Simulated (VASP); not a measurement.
# SiO2 (P3_221) in VASP: reference runs

Aim: a first look at SiO2 with PBE, on the cell as given and on a disturbed one.

Everything below comes from runs of VASP 6.6.1. Logs are shortened: lines on timing, memory, paths and dates and some standing lists are left out, and cuts for length are marked.

### Step 1. The structure

Symmetry: P3_221, No. 154, trigonal system. The conventional cell has a = 4.917 Å, b = 4.917 Å, c = 5.432 Å, α = 90.00°, β = 90.00°, γ = 120.00°. Si (site symmetry 2) has 4 O at 1.61 to 1.62 Å as nearest neighbours. Around O (site symmetry 1) lie 2 Si at 1.61 to 1.62 Å.

The cell comes from a database or a generator and needn't be the stable form of this composition.

### Step 2. Single point, PBE

Input file INCAR:

```
SYSTEM = SiO2
PREC = Accurate ; ENCUT = 520
EDIFF = 1E-7 ; ISMEAR = -1
SIGMA = 0.05 ; LREAL = .FALSE.
LASPH = .TRUE. ; NELM = 80
ALGO = Normal ; ISIF = 2
LWAVE = .FALSE. ; LCHARG = .FALSE.
GGA = PE ; NBANDS = 34
```

Input file KPOINTS:

```
Automatic mesh
0
G
  6 6 5
  0 0 0
```

Input file POSCAR:

```
SiO2
1.0
    4.9165578074      0.0000000000      0.0000000000
   -2.4582789037      4.2578639604      0.0000000000
    0.0000000000      0.0000000000      5.4316252501
Si O
3 6
Direct
    0.4687982300      0.0000000000      0.6666666667
    0.5312017700      0.5312017700      0.0000000000
    0.0000000000      0.4687982300      0.3333333333
    0.7314397900      0.1445383600      0.4521804000
    0.8554616400      0.5869014300      0.1188470667
    0.4130985700      0.2685602100      0.7855137333
    0.2685602100      0.4130985700      0.2144862667
    0.5869014300      0.8554616400      0.8811529333
    0.1445383600      0.7314397900      0.5478196000
```

Potentials or basis: VASP PAW PBE potentials, release 64 (Si, O).

Command:

```bash
$ cat potpaw_PBE.64/Si/POTCAR potpaw_PBE.64/O/POTCAR > POTCAR
$ mpirun -np 1 vasp_std > vasp.out
```

OUTCAR:

```text
SYSTEM = SiO2
   PREC = Accurate
   ENCUT = 520
   EDIFF = 1E-7
   ISMEAR = -1
   LREAL = .FALSE.
   LASPH = .TRUE.
   NELM = 80
   ISIF = 2
   GGA = PE

 ion  position               nearest neighbor table
   1  0.469  0.000  0.667-   6 1.61   9 1.61   8 1.62   4 1.62   2 3.06   2 3.06   3 3.06   3 3.06

   2  0.531  0.531  0.000-   5 1.61   8 1.61   7 1.62   6 1.62   3 3.06   3 3.06   1 3.06   1 3.06

   3  0.000  0.469  0.333-   7 1.61   4 1.61   5 1.62   9 1.62   2 3.06   2 3.06   1 3.06   1 3.06

   4  0.731  0.145  0.452-   3 1.61   1 1.62
   5  0.855  0.587  0.119-   2 1.61   3 1.62
   6  0.413  0.269  0.786-   1 1.61   2 1.62
   7  0.269  0.413  0.214-   3 1.61   2 1.62
   8  0.587  0.855  0.881-   2 1.61   1 1.62
   9  0.145  0.731  0.548-   1 1.61   3 1.62

  LATTYP: Found a hexagonal cell.
 ALAT       =     4.9165578074
 C/A-ratio  =     1.1047617994

  Lattice vectors:

 A1 = (   4.9165578074,   0.0000000000,   0.0000000000)
 A2 = (  -2.4582789037,   4.2578639604,   0.0000000000)
 A3 = (   0.0000000000,   0.0000000000,   5.4316252501)

Analysis of symmetry for initial positions (statically):
=====================================================================
 Subroutine PRICEL returns:
 Original cell was already a primitive cell.

 Routine SETGRP: Setting up the symmetry group for a
 hexagonal supercell.

 Subroutine GETGRP returns: Found  6 space group operations
 (whereof  2 operations were pure point group operations)
 out of a pool of 24 trial point group operations.

The static configuration has the point symmetry C_2 .
 The point group associated with its full space group is D_3 .

Analysis of symmetry for dynamics (positions and initial velocities):
=====================================================================
 Subroutine PRICEL returns:
 Original cell was already a primitive cell.

 Routine SETGRP: Setting up the symmetry group for a
 hexagonal supercell.

 Subroutine GETGRP returns: Found  6 space group operations
 (whereof  2 operations were pure point group operations)
 out of a pool of 24 trial point group operations.

The dynamic configuration has the point symmetry C_2 .
 The point group associated with its full space group is D_3 .

 Subroutine INISYM returns: Found  6 space group operations
 (whereof  2 operations are pure point group operations),
 and found     1 'primitive' translations

----------------------------------------------------------------------------------------

                                     Primitive cell

  volume of cell :     113.7058

  direct lattice vectors                    reciprocal lattice vectors
     4.916557807  0.000000000  0.000000000     0.203394334  0.117429773  0.000000000
    -2.458278904  4.257863960  0.000000000     0.000000000  0.234859547  0.000000000
     0.000000000  0.000000000  5.431625250     0.000000000  0.000000000  0.184106958

  length of vectors
     4.916557807  4.916557807  5.431625250     0.234859547  0.234859547  0.184106958

  position of ions in fractional coordinates (direct lattice)
     0.468798230  0.000000000  0.666666667
     0.531201770  0.531201770  0.000000000
     1.000000000  0.468798230  0.333333333
     0.731439790  0.144538360  0.452180400
     0.855461640  0.586901430  0.118847067
     0.413098570  0.268560210  0.785513733
     0.268560210  0.413098570  0.214486267
     0.586901430  0.855461640  0.881152933
     0.144538360  0.731439790  0.547819600

  ion indices of the primitive-cell ions
   primitive index   ion index
                 1           1
                 2           2
                 3           3
                 4           4
                 5           5
                 6           6
                 7           7
                 8           8
                 9           9

----------------------------------------------------------------------------------------

 KPOINTS: Automatic mesh

Automatic generation of k-mesh.
 Grid dimensions read from file:
 generate k-points for:    6    6    5

 Generating k-lattice:

  Cartesian coordinates                     Fractional coordinates (reciprocal lattice)
     0.033899056  0.019571629  0.000000000     0.166666667  0.000000000  0.000000000
     0.000000000  0.039143258  0.000000000     0.000000000  0.166666667  0.000000000
     0.000000000  0.000000000  0.036821392     0.000000000  0.000000000  0.200000000

  Length of vectors
     0.039143258  0.039143258  0.036821392

  Shift w.r.t. Gamma in fractional coordinates (k-lattice)
     0.000000000  0.000000000  0.000000000

 Subroutine IBZKPT returns following result:
 ===========================================

 Found     27 irreducible k-points:

 Following reciprocal coordinates:
            Coordinates               Weight
  0.000000  0.000000  0.000000      1.000000
  0.166667 -0.000000  0.000000      6.000000
  0.333333  0.000000  0.000000      6.000000
  0.500000  0.000000  0.000000      3.000000
  0.166667  0.166667  0.000000      6.000000
  0.333333  0.166667  0.000000     12.000000
[... 16 lines left out ...]
  0.500000  0.000000  0.400000      6.000000
  0.166667  0.166667  0.400000     12.000000
 [... further k-points ...]
   k-points           NKPTS =     27   k-points in BZ     NKDIM =     27   number of bands    NBANDS=     34
   number of dos      NEDOS =    301   number of ions     NIONS =      9
   total plane-waves  NPLWV =  64000
   dimension x,y,z NGX =    40 NGY =   40 NGZ =   40
   dimension x,y,z NGXF=    80 NGYF=   80 NGZF=   80
   ions per type =               3   6
   NGX,Y,Z   is equivalent  to a cutoff of  13.53, 13.53, 12.24 a.u.
   NGXF,Y,Z  is equivalent  to a cutoff of  27.05, 27.05, 24.49 a.u.
 SYSTEM =  SiO2
   PREC   = accura    normal or accurate (medium, high low for compatibility)
   ISTART =      0    job   : 0-new  1-cont  2-samecut
   ICHARG =      2    charge: 1-file 2-atom 10-const
   ISPIN  =      1    spin polarized calculation?
   LNONCOLLINEAR =      F non collinear calculations
   LSORBIT =      F    spin-orbit coupling
   LASPH  =      T    aspherical Exc in radial PAW
   ENCUT  =  520.0 eV  38.22 Ry    6.18 a.u.   9.14  9.14 10.10*2*pi/ulx,y,z
   NELM   =     80;   NELMIN=  2; NELMDL= -5     # of ELM steps
   EDIFF  = 0.1E-06   stopping-criterion for ELM
   LREAL  =      F    real-space projection
   EDIFFG = 0.1E-05   stopping-criterion for IOM
   NSW    =      0    number of steps for IOM
   IBRION =     -1    ionic relax: 0-MD 1-quasi-New 2-CG
   NFREE  =      0    steps in history (QN), initial steepest desc. (CG)
   ISIF   =      2    stress and relaxation
   ISYM   =      2    0-nonsym 1-usesym 2-fastsym
   POTIM  = 0.5000    time-step for ionic-motion
   TEBEG  =    0.0;   TEEND  =   0.0 temperature during run
   PSTRESS=    0.0 pullay stress
   NELECT =      48.0000    total number of electrons
   NUPDOWN=      -1.0000    fix difference up-down
   EMIN   =  10.00;   EMAX   =-10.00  energy-range for DOS
   EFERMI =   0.00;   METHOD = LEGACY
   ISMEAR =    -1;   SIGMA  =   0.05  broadening in eV -4-tet -1-fermi 0-gaus
   EFERMI_NEDOS =   21; number of points for ismear=-14 and -15
   IALGO  =     38    algorithm
   IMIX   =      4    mixing-type and parameters
     AMIX     =   0.40;   BMIX     =  1.00
     AMIX_MAG =   1.60;   BMIX_MAG =  1.00
  volume/ion in A,a.u.               =      12.63        85.26
  Fermi-wavevector in a.u.,A,eV,Ry     =   1.228083  2.320740 20.520137  1.508187
  Thomas-Fermi vector in A             =   2.363022
   LORBIT       =      0    0 simple, 1 ext, 2 COOP (PROOUT), +10 PAW based schemes
   GGA     = PE    functional components
   LHFCALC =     F    Hartree Fock is set to
   AEXX    =    0.0000 exact exchange contribution
   IVDW    =     0    specifies the selected vdW correction
   LEPSILON=     F    determine dielectric tensor
   LRPA    =     F    only Hartree local field effects (RPA)
 non-spin polarized calculation
  energy-cutoff  :      520.00
  volume of cell :      113.71
 maximum number of plane-waves:      3081
 NGX is ok and might be reduce to    40
   NGX = 19   NGY = 19   NGZ = 21

 number of electron      48.0000003 magnetization

 Free energy of the ion-electron system (eV)
  ---------------------------------------------------
  ext. energy  EPLUGINS =         0.00000000
  ---------------------------------------------------
  free energy    TOTEN  =       -71.06202584 eV

  energy without entropy =      -71.06202584  energy(sigma->0) =      -71.06202584

 E-fermi :   2.1645     XC(G=0):  -9.1877

 val. band max:        1.0548974358   @ k =   0.3333   0.3333   0.0000
 cond. band min:       7.0037104925   @ k =   0.0000   0.0000   0.0000
 fundamental gap:      5.9488130567
 Fermi energy:         2.1645054040

 k-point     1 :       0.0000    0.0000    0.0000
  band No.  band energies     occupation
      1     -18.3488      2.00000
      2     -16.8374      2.00000
      3     -16.8374      2.00000
      4     -16.1853      2.00000
      5     -16.1588      2.00000
      6     -16.1588      2.00000
[... 26 lines left out ...]
     33      13.6540      0.00000
     34      13.6540      0.00000

 k-point     2 :       0.1667   -0.0000    0.0000
  band No.  band energies     occupation
      1     -18.2677      2.00000
      2     -16.9264      2.00000
      3     -16.8248      2.00000
      4     -16.2147      2.00000
      5     -16.1760      2.00000
      6     -16.1610      2.00000
[... 26 lines left out ...]
     33      13.4384      0.00000
     34      13.5511      0.00000
[... 775 lines left out ...]
     33      12.5807      0.00000
     34      13.0174      0.00000

 k-point    24 :       0.1667    0.1667    0.4000
  band No.  band energies     occupation
      1     -17.8906      2.00000
      2     -17.5669      2.00000
      3     -16.5626      2.00000
      4     -16.2409      2.00000
      5     -16.1994      2.00000
      6     -16.1766      2.00000
[... 26 lines left out ...]
     33      12.9552      0.00000
     34      13.2226      0.00000

 [... further k-points ...]

------------------------ aborting loop because EDIFF is reached ----------------------------------------

  FORCE on cell =-STRESS in cart. coord.  units (eV):
  Direction    XX          YY          ZZ          XY          YZ          ZX
  --------------------------------------------------------------------------------------
  -------------------------------------------------------------------------------------
  Total        4.0980809      4.0980809      3.9852075     -0.0000000     -0.0000000      0.0000000
  in kB       57.7442019     57.7442019     56.1537533     -0.0000000     -0.0000000      0.0000000
  external PRESSURE =      57.2140524 kB  Pullay stress =       0.0000000 kB

 VOLUME and BASIS-vectors are now :
 -----------------------------------------------------------------------------
  energy-cutoff  :      520.00
  volume of cell :      113.71
      direct lattice vectors                 reciprocal lattice vectors
     4.916557807  0.000000000  0.000000000     0.203394334  0.117429773  0.000000000
    -2.458278904  4.257863960  0.000000000     0.000000000  0.234859547  0.000000000
     0.000000000  0.000000000  5.431625250     0.000000000  0.000000000  0.184106958

 POSITION                                       TOTAL-FORCE (eV/Angst)
 -----------------------------------------------------------------------------------
      2.30487      0.00000      3.62108         0.035997      0.000000      0.000000
      1.30584      2.26178      0.00000        -0.017998     -0.031174      0.000000
     -1.15244      1.99608      1.81054        -0.017998      0.031174      0.000000
      3.24085      0.61542      2.45607         0.127048     -0.204261     -0.142471
      2.76316      2.49895      0.64553         0.113372      0.212157     -0.142471
      1.37083      1.14349      4.26662        -0.240419     -0.007896     -0.142471
      0.30488      1.75892      1.16501         0.113372     -0.212157      0.142471
      0.78257      3.64244      4.78609         0.127048      0.204261      0.142471
     -1.08745      3.11437      2.97555        -0.240419      0.007896      0.142471
 -----------------------------------------------------------------------------------
    total drift:                               -0.000004     -0.000006      0.000000

  FREE ENERGIE OF THE ION-ELECTRON SYSTEM (eV)
  ---------------------------------------------------
  free  energy   TOTEN  =       -71.0620258390 eV

  energy  without entropy=      -71.0620258389  energy(sigma->0) =      -71.06202584
```

Run time: 3.1 min. Hardware: 1 thread of Intel Xeon Platinum 8375C at 2.90GHz (Ice Lake), shared host; peak memory 0.26 GiB.

Results:

* Free energy: -71.0620 eV
* Pressure: 5.7 GPa
* Largest force: 0.280 eV/Å
* Band gap on the k mesh: 5.95 eV, indirect (least direct gap 6.25 eV)

Forces in eV/Å, atoms in the order of the input:
```
Si   0.036  0.000  0.000
Si  -0.018 -0.031  0.000
Si  -0.018  0.031  0.000
O    0.127 -0.204 -0.142
O    0.113  0.212 -0.142
O   -0.240 -0.008 -0.142
O    0.113 -0.212  0.142
O    0.127  0.204  0.142
O   -0.240  0.008  0.142
```

Stress tensor (GPa, compression positive):
```
5.77 0.00 0.00
0.00 5.77 0.00
0.00 0.00 5.62
```

Levels at points of the mesh, in eV from the valence-band top:
```
           k point  band 22  band 23  band 24  band 25  band 26  band 27
(0.00, 0.00, 0.00)    -0.68    -0.31    -0.31     5.95     9.28     9.28
(0.50, 0.00, 0.00)    -0.77    -0.27    -0.03     8.21     8.96     9.64
```

Caveat: an odd mesh through Γ misses points on the zone boundary, where band edges often lie.

[end of part 1 of 2]
